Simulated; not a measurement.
# NbW: the effect of functional

NbW:

```
CELL_PARAMETERS angstrom
1.58441 -2.22721 0.00000
1.58441 2.22721 0.00000
0.00000 0.00000 4.50462
ATOMIC_POSITIONS crystal
W 0.50000 0.50000 0.50000
Nb 0.00000 0.00000 0.00000
```

The cell comes from a database or a generator and needn't be the stable form of this composition.

The cell isn't the ideal one: volume scaled by 0.94.

Alike in all runs:

```yaml
Program: an electronic-structure code
Task: single point
Potentials_or_basis: built-in PAW
k_mesh: 10 × 10 × 6
Occupations: fermi-dirac, width 0.05 eV
Spin: no spin polarisation
```

```tsv
functional	cutoff	pressure (GPa)
LDA	420 eV (not typed: the program's choice for these potentials)	?
PBEsol	420 eV (not typed: the program's choice for these potentials)	8.9
r2SCAN	500 eV (not typed: the program's choice for these potentials)	14.3
```

Task: What does the run with functional LDA give?

Result: Pressure 3.7 GPa.

Caveats: the PAW data sets come from PBE, with cores solved anew for the run's functional, which leaves a small shift of forces and pressure.

Wall-clock times with 2 atoms in the input: LDA single point, 3.4 s; PBEsol single point, 4 s; r2SCAN single point, 6.4 s. They ran on one thread of Intel Xeon at 2.3 GHz. The times give a sense of scale, and aren't a controlled comparison. The hosts were shared, so the times are rough. The program was a development build.
